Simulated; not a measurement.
A 4-atom cell of BaAlSiH (P3m1) from a materials database, relaxed with r2SCAN in a PAW code. The symmetry is P3m1 (No. 156, trigonal); a = 4.319 Å, c = 5.253 Å in the conventional setting, 21.22 Å³ an atom. Ba is surrounded by 3 H at 2.59 Å and 6 Si at 3.47–3.78 Å; Al is surrounded by 1 H at 1.73 Å and 3 Si at 2.53 Å; Si is surrounded by 3 Al at 2.53 Å and 6 Ba at 3.47–3.78 Å; H is surrounded by 1 Al at 1.73 Å and 3 Ba at 2.59 Å.

The axes x, y and z are those of this cell:
```yaml
crystal:
  lattice:
    - [4.31893, 0.00000, 0.00000]
    - [-2.15947, 3.74031, 0.00000]
    - [0.00000, 0.00000, 5.25328]
  atoms:
    - { symbol: Ba, position: [0.00000, 0.00000, 0.00136] }
    - { symbol: Al, position: [0.66667, 0.33333, 0.46351] }
    - { symbol: Si, position: [0.33333, 0.66667, 0.54302] }
    - { symbol: H, position: [0.66667, 0.33333, 0.13501] }
```

Unstrained: r2SCAN gives an indirect gap of 0.965 eV, from k = (-0.039, 0.018, -1/2) to k = (0, -0.458, -0.146); the least direct gap is 1.394 eV at k = (0, 0.417, 1/6). HSE06 gives an indirect gap of 1.197 eV, from k = (-0.039, 0.018, -1/2) to k = (0, -0.458, -0.146); the least direct gap is 1.642 eV at k = (0, 0.417, 1/6). Meshes: r2SCAN 12×12×6, HSE06 6×6×4. Strains are changes of length per length. After each strain the atoms were relaxed again with r2SCAN within the symmetry that the strain leaves, so tilts or polar shifts that break it weren't tested; points keep the names that they have in the unstrained zone. Calculated for a static, non-magnetic cell.

(1) Estimate what biaxial +4.61 % in x and y, z held does to the gap.

(2) Estimate what isotropic -4.84 % on every length does to the gap.

Results:

(1) r2SCAN: the gap goes from 0.965 to 0.836 eV (-0.129 eV); the edges go from (-0.039, 0.018, -1/2) → (0, -0.458, -0.146) to (-0.055, 0.026, -1/2) → M. The r2SCAN energy rises by 40.7 meV an atom.

(2) r2SCAN: the gap goes from 0.965 to 1.028 eV (+0.063 eV); the edges go from (-0.039, 0.018, -1/2) → (0, -0.458, -0.146) to (-0.029, 0.013, -1/2) → (0, 0.453, 0.174). HSE06: the gap goes from 1.197 to 1.255 eV (+0.058 eV); the edges go from (-0.039, 0.018, -1/2) → (0, -0.458, -0.146) to (-0.029, 0.013, -1/2) → (0, 0.453, 0.174). The r2SCAN energy rises by 90.3 meV an atom.

Spin-orbit coupling is left out.

Where an edge lies off the special points, it is a point of the mesh or the k point where a search put PBE's edge or least direct gap, reused for the other functionals, whose own edges may lie a little apart.

Coordinates of k points refer to the reciprocal vectors of the primitive cell of the runs.

The meshes of the hybrids are coarse, so their gaps aren't converged to the digits shown.

Time and hardware: 9 timed runs behind this (inputs of 4 atoms) took 13 s to 2.6 min of wall time each (median 23 s), on 2 to 4 threads of Arm Neoverse N1 or Arm Neoverse V1. Of these: PBE band structure, 13 s on 2 threads; PBE relaxation, 16 s on 2 threads; r2SCAN single point (3 runs), 17 to 23 s each on 2 to 4 threads; r2SCAN relaxation, 31 s on 2 threads; HSE06 single point (2 runs), 2 to 2.6 min each on 2 to 4 threads. Launch command of the longest: `dft run input.yaml --threads 2 --pin off --max-ram 2211MiB --backend cpu --events-out ev --progress --plain --runs-dir out`. The times give a sense of scale, and aren't a controlled comparison. The hosts were shared with other jobs. The program was a development build.
